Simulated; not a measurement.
# H in Sc

The calculation used an electronic-structure code, DFT r2SCAN, scalar-relativistic, plane waves, PAW.

Cutoff 500 eV; k points 12×12×8 on the computed 2-atom cell (Γ-centred); Gaussian smearing, width 0.10 eV; no spin polarisation for the host; each changed cell takes a mesh and smearing chosen by its own gap and starts from the host's moments or customary ones, or runs without spin. Cells and atoms are relaxed to the nearest stationary point that keeps the symmetry of their start (forces under 0.02 to 0.04 eV/Å, stress under 0.1 to 0.2 GPa); energies are at zero smearing, without zero-point or thermal terms.

Relaxed host (gap on the mesh 0 eV):

```xyz
2
Lattice="3.3292 0.0000 0.0000 -1.6646 2.8832 0.0000 0.0000 0.0000 5.1853" Properties=species:S:1:pos:R:3 pbc="T T T"
Sc    0.0000    1.9221    1.2963
Sc    1.6646    0.9611    3.8890
```

Cases: (1) 2 H in a 1×1×1 repeat of the cell, at (0.000 0.000 0.000), (0.000 0.000 0.500) in fractions of that repeat, 2.32 Å from the nearest atom of the relaxed host; (2) 1 H in a 2×2×1 repeat of the cell, at (0.000 0.000 0.000) in fractions of that repeat, 2.32 Å from the nearest atom of the relaxed host; (3) 1 H in a 2×2×1 repeat of the cell, at (0.167 0.333 0.750) in fractions of that repeat, 1.92 Å from the nearest atom of the relaxed host.

The table gives the energy per H taken from half an H2 molecule (negative: uptake is favourable), the swelling and the final surroundings.

```tsv
case	formula	energy per H (eV)	ΔV (%)	principal strains (%)	nearest host atoms of the first H
1	ScH	-0.92	-3.6	+0.3 +0.3 -4.2	6 (Sc) from 2.29 Å
2	Sc8H	-0.91	-0.3	0.0 0.0 -0.3	6 (Sc) from 2.31 Å
3	Sc8H	-1.09	+0.8	+0.7 +0.7 -0.6	3 (Sc) from 1.96 Å
```

Each ion keeps what symmetry its start has, so a lower place off a symmetric site can be missed, above all for H.

Relaxed structure of case 3, the lowest per ion:

```
CELL_PARAMETERS angstrom
6.70426 0.00000 0.00000
-3.35213 5.80606 0.00000
0.00000 0.00000 5.15447
ATOMIC_POSITIONS crystal
Sc 0.16667 0.33333 0.25000
Sc 0.16808 0.83404 0.25000
Sc 0.66596 0.33192 0.25000
Sc 0.66596 0.83404 0.25000
Sc 0.33578 0.16422 0.75000
Sc 0.33578 0.67155 0.75000
Sc 0.82845 0.16422 0.75000
Sc 0.83333 0.66667 0.75000
H 0.16667 0.33333 0.75000
```

Cost: 5 runs of about 10 core-minutes in all, on Arm Neoverse V1 (shared hosts).